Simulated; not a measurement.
# YSi2 (C2/c): settings compared

The runs below take YSi2 through density of states, projected density of states, elastic constants, with PBEsol+D4, PBE+D3(BJ)+ATM, PBE+D3(BJ)+ATM+U.

All numbers are computed with an electronic-structure code; they aren't measurements. Logs are shortened: lines on timing, memory, paths and dates and some standing lists are left out, and cuts for length are marked.

## (1) The structure

The structure is monoclinic, space group C2/c (No. 15). Conventional cell: a = 5.614 Å, b = 5.611 Å, c = 7.798 Å, α = 90.00°, β = 110.28°, γ = 90.00°. Y (site symmetry 2) is surrounded by 12 Si at 3.04 to 3.17 Å. Around Si (site symmetry 1) lie 3 Si at 2.34 to 2.41 Å.

The cell comes from a database or a generator and needn't be the stable form of this composition.

## (2) Density of states, PBEsol+D4

run.py reads:

```python
import json

import ase.io
import numpy as np
import spglib

import dft as az

atoms = ase.io.read("YSi2.cif")
cell, frac, numbers = spglib.find_primitive((atoms.cell[:], atoms.get_scaled_positions(), atoms.numbers), symprec=1e-5)
atoms = ase.Atoms(numbers, cell=cell, scaled_positions=frac, pbc=True)

calculation = (
    az.Crystal.from_ase(atoms)
    .calculation()
    .kpoints(7, 7, 4)
    .functional("pbesol", dispersion="d4")
    .pseudopotentials(kind="nc", accuracy="stringent")
    .scf(extra_bands=15)
    .occupations(method="cold", width=0.05)
    .density_of_states(energy_step=0.05, projected=False, nscf_kmesh=(11, 11, 6))
    .forces()
    .stress()
    .band_table(publish=True)
)
outcome = calculation.run(threads=2, events_out="events.jsonl")

report = outcome.report
for line in open("events.jsonl"):
    event = json.loads(line)
    if event["event"] == "scf_iter":
        d = event["data"]
        print(f"SCF {d['iter']:3d}  HF = {d['harris_foulkes_ev']:.6f} eV  dr2 = {d['dr2_ev']:.2e} eV")
    elif event["event"] in ("relax_step", "md_step"):
        d = event["data"]
        print(f"{event['event']} {d['step']:3d}  E = {d['lagrangian_ev']:.6f} eV")
np.set_printoptions(precision=5, suppress=True, linewidth=110)
print("converged:", report["converged"], "after", report["n_iterations"], "iterations")
print(f"free energy {report['free_energy_ev']:.6f} eV, Fermi level {report['fermi_energy_ev']:.4f} eV")
for key in ("band_edges_ev", "magnetization_mub", "site_moments_mub", "site_moments_nc_mub", "forces_ev_ang",
                "stress_gpa"):
    if report.get(key) is not None:
        print(key, np.array(report[key]), sep="\n")
```

YSi2.cif reads:

```cif
data_YSi2
_cell_length_a 5.61390930
_cell_length_b 5.61149963
_cell_length_c 7.79774731
_cell_angle_alpha 90.00000000
_cell_angle_beta 110.28420110
_cell_angle_gamma 90.00000000
_space_group_name_H-M_alt 'C2/c'
_space_group_name_Hall '-C 2yc'
_space_group_IT_number 15
loop_
_space_group_symop_operation_xyz
'x,y,z'
'-x,-y,-z'
'-x,y,-z+1/2'
'x,-y,z+1/2'
'x+1/2,y+1/2,z'
'-x+1/2,-y+1/2,-z'
'-x+1/2,y+1/2,-z+1/2'
'x+1/2,-y+1/2,z+1/2'
loop_
_atom_site_label
_atom_site_type_symbol
_atom_site_symmetry_multiplicity
_atom_site_Wyckoff_symbol
_atom_site_fract_x
_atom_site_fract_y
_atom_site_fract_z
_atom_site_occupancy
Y1 Y 4 e 0.0000000000 0.6255427200 0.2500000000 1
Si1 Si 8 f 0.9172004500 0.1257949500 0.0851321700 1
```

Potentials or basis: PseudoDojo stringent.

Launch:

```sh
> python run.py
```

Standard output:

```text
DeckWarning: basis.ecutwfc = 979.609905 eV, auto-derived from the records' recommended cutoffs: set by Y (normal level)
DeckWarning: The stringent table, which hamiltonian.pseudopotentials names, holds the potential of the library's standard table for Y, Si (one content_sha256, or a second file that the publisher made of the same generator input, which states another). The run takes no other species from the library, so that hamiltonian.pseudopotentials.accuracy: standard would change no potential of it. The deck needs no change, but a comparison  [...]
PlacementWarning: RAYON_NUM_THREADS=2 ignored (pool sized by the plan → 2); use plan(threads=…)
SCF   1  HF = -2685.178637 eV  dr2 = 3.66e-01 eV
SCF   2  HF = -2685.121018 eV  dr2 = 1.49e-01 eV
SCF   3  HF = -2685.081417 eV  dr2 = 9.71e-04 eV
SCF   4  HF = -2685.081416 eV  dr2 = 1.06e-04 eV
SCF   5  HF = -2685.081404 eV  dr2 = 5.79e-06 eV
SCF   6  HF = -2685.081279 eV  dr2 = 2.89e-07 eV
SCF   7  HF = -2685.081279 eV  dr2 = 8.50e-09 eV
converged: True after 7 iterations
free energy -2685.081279 eV, Fermi level 10.9219 eV
magnetization_mub
0.0
forces_ev_ang
[[ 0.      -0.04116 -0.     ]
 [-0.       0.04116  0.     ]
 [-0.04711  0.01587  0.10255]
 [ 0.04711 -0.01587 -0.10255]
 [ 0.04711  0.01587 -0.10255]
 [-0.04711 -0.01587  0.10255]]
stress_gpa
[[-4.16768  0.      -0.15933]
 [ 0.      -3.99985  0.     ]
 [-0.15933  0.      -3.77175]]
```

dos.tsv:

```text
# E-E_F[eV]	g_bin_mean(E)[states/eV]	N(E)
# format = dft-dos/2
# fermi_ev = 10.916901
# fermi_mp_grid = 11 11 6
# fermi_mp_shift = 0 0 0
# nscf_kmesh_grid = 11 11 6
# nscf_kmesh_shift = 0 0 0
# tetrahedron_fermi_ev = 10.964590
# g_bin_mean(E): the states in a bin one row spacing wide, centred on E, divided by that spacing. States that the method places at a single energy (under output.dos.method: tetrahedron, those of a tetrahedron whose four corners have one energy) are counted whole in the row whose bin holds that energy (on the edge of two bins, in the lower row). The sum of g_bin_mean over a run of rows, times the row spacing, is the number of states from half a spacing under the first of them to half a spacing over the last (a plain sum, not the trapezoid rule).
-43.131824	0.000000e0	0.000000e0
-43.081824	0.000000e0	0.000000e0
-43.031824	0.000000e0	0.000000e0
-42.981824	0.000000e0	0.000000e0
-42.931824	0.000000e0	0.000000e0
-42.881824	0.000000e0	0.000000e0
[... 1022 lines left out ...]
8.268176	0.000000e0	6.800000e1
8.318176	0.000000e0	6.800000e1
```

engine_input.yaml:

```text
crystal:
  lattice:
    - [2.80695465, -2.8057498149999995, 0.0]
    - [2.80695465, 2.8057498149999995, 0.0]
    - [-2.7032998176450076, 0.0, 7.314166610525951]
  atoms:
    - { symbol: "Y", position: [0.3744572800000001, 0.6255427199999999, 0.25] }
    - { symbol: "Y", position: [0.6255427199999999, 0.3744572800000001, 0.75] }
    - { symbol: Si, position: [0.7914055, 0.042995399999999566, 0.08513217000000003] }
    - { symbol: Si, position: [0.20859450000000004, 0.9570046000000005, 0.9148678299999999] }
    - { symbol: Si, position: [0.9570046000000004, 0.20859450000000002, 0.41486782999999994] }
    - { symbol: Si, position: [0.042995399999999545, 0.7914055, 0.5851321700000001] }
kpoints:
  mp_grid:
    grid: [7, 7, 4]
hamiltonian:
  xc: pbesol
  dispersion: d4
  pseudopotentials:
    kind: nc
    accuracy: stringent
scf:
  n_extra_bands: 15
  occupations:
    method: cold
    width: 0.05
output:
  dos:
    de: 0.05
    projected: false
    nscf_kmesh:
      grid: [11, 11, 6]
  forces: true
  stress: true
  eigenvalues: true
```

Wall time 23 s (2 threads of Intel Xeon 6975P-C (Granite Rapids), shared host); peak memory 1.6 GiB.

What came out:

- Free energy: -2685.0813 eV
- Pressure: -4.0 GPa
- Largest force: 0.114 eV/Å
- Band gap on the k mesh: none (metal or under the smearing width)
- Density of states at the Fermi level: 2.57 states/eV per cell

Forces in eV/Å, atoms in the order of the input:
```
Y    0.000 -0.041  0.000
Y    0.000  0.041  0.000
Si  -0.047  0.016  0.103
Si   0.047 -0.016 -0.103
Si   0.047  0.016 -0.103
Si  -0.047 -0.016  0.103
```

Stress tensor (GPa, compression positive):
```
-4.17  0.00 -0.16
 0.00 -4.00  0.00
-0.16  0.00 -3.77
```

Levels at points of the mesh, in eV from the Fermi level:
```
            k point  band 15  band 16  band 17  band 18  band 19  band 20  band 21  band 22  band 23  band 24
 (0.00, 0.00, 0.00)    -2.30    -2.27    -2.26    -1.12    -0.88    -0.40     1.03     1.71     1.83     1.83
(0.00, 0.00, -0.50)    -2.29    -2.29    -2.01    -2.01     1.10     1.10     1.46     1.46     2.06     2.06
```

States per cell in windows of 1 eV (zero at the Fermi level; states under -8 eV left out):
```csv
from (eV),total
-8.0,0.86
-7.0,1.31
-6.0,0.76
-5.0,3.09
-4.0,2.97
-3.0,3.10
-2.0,2.25
-1.0,2.24
0.0,3.11
1.0,3.67
2.0,4.83
3.0,6.57
4.0,5.05
5.0,4.35
6.0,2.61
7.0,0.08
```

Caveat: pairwise dispersion overbinds metals, which lowers pressure and volume.

## (3) Projected density of states, PBE+D3(BJ)+ATM

Edit run.py of step 2 so:

```diff
@@ -16,7 +16,7 @@
     .kpoints(7, 7, 4)
-    .functional("pbesol", dispersion="d4")
-    .pseudopotentials(kind="nc", accuracy="stringent")
+    .functional("pbe", dispersion="d3bjatm")
+    .pseudopotentials(kind="nc")
     .scf(extra_bands=15)
-    .occupations(method="cold", width=0.05)
-    .density_of_states(energy_step=0.05, projected=False, nscf_kmesh=(11, 11, 6))
+    .occupations(method="methfessel_paxton", width=0.1)
+    .density_of_states(energy_step=0.05, projected=True, nscf_kmesh=(11, 11, 6))
     .forces()
```

YSi2.cif is that of step 2.

Potentials or basis: NC.

Launch:

```sh
> python run.py
```

Standard output:

```text
DeckWarning: basis.ecutwfc = 979.609905 eV, auto-derived from the records' recommended cutoffs: set by Y (normal level)
PlacementWarning: RAYON_NUM_THREADS=2 ignored (pool sized by the plan → 2); use plan(threads=…)
SCF   1  HF = -2685.972117 eV  dr2 = 3.77e-01 eV
SCF   2  HF = -2685.937013 eV  dr2 = 1.60e-01 eV
SCF   3  HF = -2685.909935 eV  dr2 = 1.04e-03 eV
SCF   4  HF = -2685.910119 eV  dr2 = 1.75e-04 eV
SCF   5  HF = -2685.910134 eV  dr2 = 1.14e-05 eV
SCF   6  HF = -2685.909991 eV  dr2 = 1.05e-06 eV
SCF   7  HF = -2685.909990 eV  dr2 = 3.64e-08 eV
converged: True after 7 iterations
free energy -2685.909990 eV, Fermi level 11.0419 eV
magnetization_mub
0.0
forces_ev_ang
[[ 0.      -0.04019 -0.     ]
 [-0.       0.04019  0.     ]
 [-0.04196  0.01085  0.09119]
 [ 0.04196 -0.01085 -0.09119]
 [ 0.04196  0.01085 -0.09119]
 [-0.04196 -0.01085  0.09119]]
stress_gpa
[[-2.6412   0.      -0.19524]
 [ 0.      -2.44954  0.     ]
 [-0.19524  0.      -2.34813]]
```

dos.tsv:

```text
# E-E_F[eV]	g_bin_mean(E)[states/eV]	N(E)
# format = dft-dos/2
# fermi_ev = 11.022773
# fermi_mp_grid = 11 11 6
# fermi_mp_shift = 0 0 0
# nscf_kmesh_grid = 11 11 6
# nscf_kmesh_shift = 0 0 0
# tetrahedron_fermi_ev = 11.072777
# g_bin_mean(E): the states in a bin one row spacing wide, centred on E, divided by that spacing. States that the method places at a single energy (under output.dos.method: tetrahedron, those of a tetrahedron whose four corners have one energy) are counted whole in the row whose bin holds that energy (on the edge of two bins, in the lower row). The sum of g_bin_mean over a run of rows, times the row spacing, is the number of states from half a spacing under the first of them to half a spacing over the last (a plain sum, not the trapezoid rule).
-43.230783	0.000000e0	0.000000e0
-43.180783	0.000000e0	0.000000e0
-43.130783	0.000000e0	0.000000e0
-43.080783	0.000000e0	0.000000e0
-43.030783	0.000000e0	0.000000e0
-42.980783	0.000000e0	0.000000e0
[... 1024 lines left out ...]
8.269217	0.000000e0	6.800000e1
8.319217	0.000000e0	6.800000e1
```

engine_input.yaml:

```text
crystal:
  lattice:
    - [2.80695465, -2.8057498149999995, 0.0]
    - [2.80695465, 2.8057498149999995, 0.0]
    - [-2.7032998176450076, 0.0, 7.314166610525951]
  atoms:
    - { symbol: "Y", position: [0.3744572800000001, 0.6255427199999999, 0.25] }
    - { symbol: "Y", position: [0.6255427199999999, 0.3744572800000001, 0.75] }
    - { symbol: Si, position: [0.7914055, 0.042995399999999566, 0.08513217000000003] }
    - { symbol: Si, position: [0.20859450000000004, 0.9570046000000005, 0.9148678299999999] }
    - { symbol: Si, position: [0.9570046000000004, 0.20859450000000002, 0.41486782999999994] }
    - { symbol: Si, position: [0.042995399999999545, 0.7914055, 0.5851321700000001] }
kpoints:
  mp_grid:
    grid: [7, 7, 4]
hamiltonian:
  xc: pbe
  dispersion: d3bjatm
  pseudopotentials:
    kind: nc
scf:
  n_extra_bands: 15
  occupations:
    method: methfessel_paxton
    width: 0.1
output:
  dos:
    de: 0.05
    projected: true
    nscf_kmesh:
      grid: [11, 11, 6]
  forces: true
  stress: true
  eigenvalues: true
```

It took 43 s on 2 threads of Intel Xeon 6975P-C (Granite Rapids), shared host; peak memory 1.6 GiB.

What came out:

```
Free energy                          : -2685.9100 eV
Pressure                             : -2.5 GPa
Largest force                        : 0.101 eV/Å
Band gap on the k mesh               : none (metal or under the smearing width)
Density of states at the Fermi level : 2.56 states/eV per cell
```

Forces on the atoms (eV/Å):
```
Y    0.000 -0.040  0.000
Y    0.000  0.040  0.000
Si  -0.042  0.011  0.091
Si   0.042 -0.011 -0.091
Si   0.042  0.011 -0.091
Si  -0.042 -0.011  0.091
```

Levels at points of the mesh, in eV from the Fermi level:
```csv
k point,band 17,band 18,band 19,band 20,band 21,band 22
"(0.00, 0.00, 0.00)",-2.29,-1.11,-0.90,-0.40,1.05,1.71
"(0.00, 0.00, -0.50)",-2.00,-2.00,1.07,1.07,1.45,1.45
```

States per cell in windows of 0.5 eV (zero at the Fermi level; states under -8 eV left out):
```tsv
from (eV)	total	Y 4d	Si 3p	Si 3s	Y 5s	Y 4p	Y 4s
-8.0	0.47	0.07	0.20	0.20	0.00	0.00	0.00
-7.5	0.36	0.04	0.16	0.15	0.00	0.00	0.00
-7.0	0.38	0.04	0.19	0.14	0.00	0.00	0.00
-6.5	0.94	0.08	0.58	0.23	0.03	0.01	0.01
-6.0	0.37	0.04	0.22	0.09	0.01	0.00	0.00
-5.5	0.37	0.04	0.25	0.05	0.02	0.00	0.00
-5.0	1.81	0.19	1.41	0.09	0.08	0.03	0.02
-4.5	1.30	0.16	1.01	0.06	0.04	0.02	0.01
-4.0	2.08	0.32	1.62	0.04	0.06	0.02	0.01
-3.5	0.86	0.15	0.66	0.01	0.02	0.01	0.00
-3.0	1.19	0.31	0.80	0.02	0.02	0.02	0.00
-2.5	1.90	0.67	1.11	0.05	0.02	0.02	0.00
-2.0	1.36	0.62	0.63	0.05	0.01	0.01	0.00
-1.5	0.88	0.45	0.35	0.05	0.01	0.00	0.00
-1.0	1.06	0.43	0.37	0.20	0.01	0.00	0.00
-0.5	1.19	0.41	0.44	0.26	0.02	0.00	0.00
0.0	1.44	0.52	0.50	0.25	0.05	0.00	0.00
0.5	1.66	0.68	0.53	0.24	0.07	0.00	0.00
1.0	1.69	0.76	0.52	0.19	0.06	0.00	0.00
1.5	1.93	0.99	0.45	0.17	0.10	0.00	0.00
2.0	2.36	1.21	0.39	0.22	0.24	0.00	0.00
2.5	2.49	1.39	0.43	0.19	0.17	0.00	0.00
3.0	2.88	1.64	0.49	0.25	0.19	0.00	0.00
3.5	3.70	2.29	0.59	0.27	0.23	0.00	0.00
4.0	2.62	1.31	0.58	0.23	0.16	0.00	0.00
4.5	2.46	0.94	0.64	0.23	0.16	0.00	0.00
5.0	2.43	0.78	0.67	0.18	0.14	0.00	0.00
5.5	1.94	0.49	0.57	0.13	0.11	0.00	0.00
6.0	1.88	0.42	0.60	0.10	0.11	0.00	0.00
6.5	0.72	0.16	0.22	0.04	0.03	0.00	0.00
7.0	0.07	0.01	0.02	0.00	0.01	0.00	0.00
7.5	0.01	0.00	0.00	0.00	0.00	0.00	0.00
```

Caveat: pairwise dispersion overbinds metals, which lowers pressure and volume.

## (4) Elastic constants, PBE+D3(BJ)+ATM+U

run.py reads:

```python
import json

import ase.io
import numpy as np
from ase.calculators.calculator import CalculationFailed, Calculator
from ase.stress import full_3x3_to_voigt_6_stress
from ase.units import GPa

import dft as az

class DftCalculator(Calculator):
    implemented_properties = ["energy", "free_energy", "forces", "stress", "magmom"]

    def calculate(self, atoms, properties, system_changes):
        super().calculate(atoms, properties, system_changes)
        structure = atoms.copy()
        structure.set_constraint()
        structure.set_momenta(None)
        structure.set_masses(None)
        outcome = (
            az.Crystal.from_ase(structure)
            .calculation()
            .basis(xc_grid=2)
            .kpoints(5, 5, 3)
            .functional("pbe", dispersion="d3bjatm")
            .pseudopotentials(kind="paw")
            .hubbard(projectors="all-electron-atomic")
            .hubbard("Y", "d", u_eff=1.0)
            .scf(tolerance=2e-10)
            .occupations(method="fermi_dirac", width=0.1)
            .forces()
            .stress()
            .run(threads=2)
        )
        if not outcome.report["converged"]:
            raise CalculationFailed("SCF not converged")
        report = outcome.report
        self.results = {
            "free_energy": report["lagrangian_ev"],
            "energy": report["lagrangian_ev"],
            "forces": np.array(report["forces_ev_ang"]),
            "stress": -GPa * full_3x3_to_voigt_6_stress(report["stress_gpa"]),
            "magmom": report["magnetization_mub"],
        }

np.set_printoptions(precision=5, suppress=True, linewidth=110)
atoms = ase.io.read("POSCAR", format="vasp")
atoms.calc = DftCalculator()
cell = atoms.cell[:].copy()
pairs = [(0, 0), (1, 1), (2, 2), (1, 2), (0, 2), (0, 1)]
C = np.zeros((6, 6))
for j, (a, b) in enumerate(pairs):
    stress = []
    for e in (0.005, -0.005):
        strain = np.eye(3)
        strain[a, b] += e if a == b else e / 2
        strain[b, a] = strain[a, b]
        atoms.set_cell(cell @ strain, scale_atoms=True)
        stress.append(atoms.get_stress())
    C[:, j] = (stress[0] - stress[1]) / (2 * 0.005) / GPa
print("clamped-ion stress-strain coefficients (GPa, Voigt)", C.round(1), sep="\n")
print(f"Voigt bulk modulus {(C[:3, :3].sum()) / 9:.1f} GPa")
json.dump({"C": C.tolist()}, open("results.json", "w"))
```

POSCAR reads:

```
YSi2
1.0
    2.8069546507     -2.8057498162      0.0000000000
    2.8069546507      2.8057498162      0.0000000000
   -2.7032998195      0.0000000000      7.3141666149
Y Si
2 4
Direct
    0.3744572800      0.6255427200      0.2500000000
    0.6255427200      0.3744572800      0.7500000000
    0.7914055000      0.0429954000      0.0851321700
    0.2085945000      0.9570046000      0.9148678300
    0.9570046000      0.2085945000      0.4148678300
    0.0429954000      0.7914055000      0.5851321700
```

Potentials or basis: built-in PAW.

Launch:

```sh
> python run.py
```

Standard output:

```text
DeckWarning: basis.ecutwfc = 420 eV, auto-derived from the records' recommended cutoffs: set by Y (normal level)
PlacementWarning: RAYON_NUM_THREADS=2 ignored (pool sized by the plan → 2); use plan(threads=…)
clamped-ion stress-strain coefficients (GPa, Voigt)
[[137.9  36.8  63.8   0.   -6.2   0. ]
 [ 36.5 138.4  66.9   0.    7.5   0. ]
 [ 61.9  65.4  88.4   0.   -5.1   0. ]
 [  0.    0.    0.   27.8  -0.   -2.5]
 [ -6.3   7.3  -5.3   0.   28.2  -0. ]
 [ -0.    0.    0.   -2.5   0.   52. ]]
Voigt bulk modulus 77.3 GPa
```

engine_input.yaml:

```text
crystal:
  lattice:
    - [2.8209894239534994, -2.8057498162, 0.0]
    - [2.8209894239534994, 2.8057498162, 0.0]
    - [-2.7168163185975, 0.0, 7.3141666149]
  atoms:
    - { symbol: "Y", position: [0.3744572800000001, 0.6255427200000001, 0.25] }
    - { symbol: "Y", position: [0.62554272, 0.37445728, 0.75] }
    - { symbol: Si, position: [0.7914055000000001, 0.04299540000000002, 0.08513217] }
    - { symbol: Si, position: [0.20859449999999996, 0.9570046, 0.91486783] }
    - { symbol: Si, position: [0.9570046, 0.2085945000000001, 0.41486783] }
    - { symbol: Si, position: [0.042995399999999996, 0.7914055, 0.58513217] }
basis:
  xc_grid: 2
kpoints:
  mp_grid:
    grid: [5, 5, 3]
hamiltonian:
  xc: pbe
  dispersion: d3bjatm
  pseudopotentials:
    kind: paw
  hubbard:
    sites:
      - { species: "Y", l: d, u_eff: 1.0 }
    projectors: all-electron-atomic
scf:
  convergence:
    dr2_threshold: 2.0e-10
  occupations:
    method: fermi_dirac
    width: 0.1
output:
  forces: true
  stress: true
```

It took 27 s on 2 threads of Intel Xeon 6975P-C (Granite Rapids), shared host; peak memory 0.66 GiB.

Results:

```yaml
Voigt_bulk_modulus: 77 GPa
```

Elastic tensor in Voigt notation (GPa, ions clamped, in the Cartesian axes of the cell as first typed):
```
138  37  64   0  -6   0
 36 138  67   0   7   0
 62  65  88   0  -5   0
  0   0   0  28   0  -3
 -6   7  -5   0  28   0
  0   0   0  -3   0  52
```

Caveat: the U is typed as a test and isn't derived for this compound.

## (5) The runs side by side

| task | level | potentials or basis | U | k mesh | cutoff (eV) | smearing | driver | hubbard projectors | delta | double counting | atoms under strain | gap on the mesh (eV) | pressure (GPa) | largest force (eV/Å) |
| --- | --- | --- | --- | --- | --- | --- | --- | --- | --- | --- | --- | --- | --- | --- |
| density of states | PBEsol+D4 | PseudoDojo stringent | - | 7 × 7 × 4 | 980 | cold 0.05 eV | chain | - | - | - | - | none | -4.0 | 0.11 |
| projected density of states | PBE+D3(BJ)+ATM | NC | - | 7 × 7 × 4 | 980 | methfessel-paxton 0.1 eV | chain | - | - | - | - | none | -2.5 | 0.10 |
| elastic constants | PBE+D3(BJ)+ATM+U | built-in PAW | Y d U = 1 eV | 5 × 5 × 3 | 420 | fermi-dirac 0.1 eV | calculator | all-electron-atomic | 0.005 | fll (the default) | clamped | - | - | - |

Alike in all rows: no spin polarisation; cell as given.

Caveats: pairwise dispersion overbinds metals, which lowers pressure and volume (some runs); the U is typed as a test and isn't derived for this compound (some runs).

Total energies depend on the potentials used, so only differences within one code and one set of settings carry meaning.
